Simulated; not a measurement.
MgAu:

```
CELL_PARAMETERS angstrom
3.25900 0.00000 0.00000
0.00000 3.25900 0.00000
0.00000 0.00000 3.25900
ATOMIC_POSITIONS crystal
Au 0.00000 0.00000 0.00000
Mg 0.50000 0.50000 0.50000
```

Base run:

| Property | Result |
| --- | --- |
| Program | unnamed code |
| Functional | PBEsol |
| Potentials or basis | all-electron LAPW, scalar-relativistic |
| Cutoff | 206 eV (chosen from the basis error) |
| Basis error allowed | 0.001 eV/atom |
| k mesh | 8 × 8 × 8 |
| Occupations | fermi-dirac, width 0.05 eV |
| Spin | no spin polarisation |

Its results: pressure 0.2 GPa.

Q: The run is repeated on the same cell with these changes: functional from PBEsol to r2SCAN. What comes out?

A: Pressure 1.3 GPa.

Of two timed runs behind this (inputs of 2 atoms), the shorter took 11 s of wall time and the longer 13 s, on one thread of Arm Neoverse V1. The hosts were shared, and the program was a development build.
